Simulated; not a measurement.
Runs of the program on Ge. The structure is cubic, space group Fd-3m (No. 227). The conventional cell has a = 5.658 Å, b = 5.658 Å, c = 5.658 Å, α = 90.00°, β = 90.00°, γ = 90.00°. Around Ge (site symmetry -43m) lie 4 Ge at 2.45 Å.

```csv
task,level,potentials or basis,spin,cell,k mesh,cutoff (eV),smearing,gap on the mesh (eV),pressure (GPa)
band structure,PBE,"all-electron LAPW, relativistic spinors","SOC, no magnetisation",as given,6 × 6 × 6,316,fermi-dirac 0.05 eV,-,(b)
relaxation of cell and atoms,PBE+D3(BJ),"all-electron LAPW, scalar-relativistic",off,relaxed,8 × 8 × 8,-,fermi-dirac 0.05 eV,-,0.0
single point,PBE,"all-electron LAPW, scalar-relativistic",off,as given,8 × 8 × 8,316,gaussian 0.017 eV,0.04,3.6
band structure,r2SCAN,"all-electron LAPW, scalar-relativistic",off,as given,8 × 8 × 8,316,fermi-dirac 0.05 eV,(a),0.7
```

Alike in all rows: basis error allowed 0.001 eV/atom.

Estimate the missing entries.

(a) 0.45; (b) 3.7.

Caveats: the k mesh is thin for a metal, which can move the energy by tens of meV per atom (some runs); this crystal is a semiconductor, whose small gap the functional closes, so the metal is an error of the method (some runs).

A k mesh can miss the band edges, and rows without SOC leave out spin-orbit coupling on Ge.

Wall time of the runs with 2 atoms in the input: PBE single point, 11 s; r2SCAN band structure, 24 s; PBE+D3(BJ) cell relaxation, 27 s; PBE band structure with spin-orbit coupling, 1.7 min. They ran on one thread of Intel Xeon Platinum 8259CL (Skylake/Cascade Lake). The times give a sense of scale, and aren't a controlled comparison. The hosts were shared, and the program was a development build.
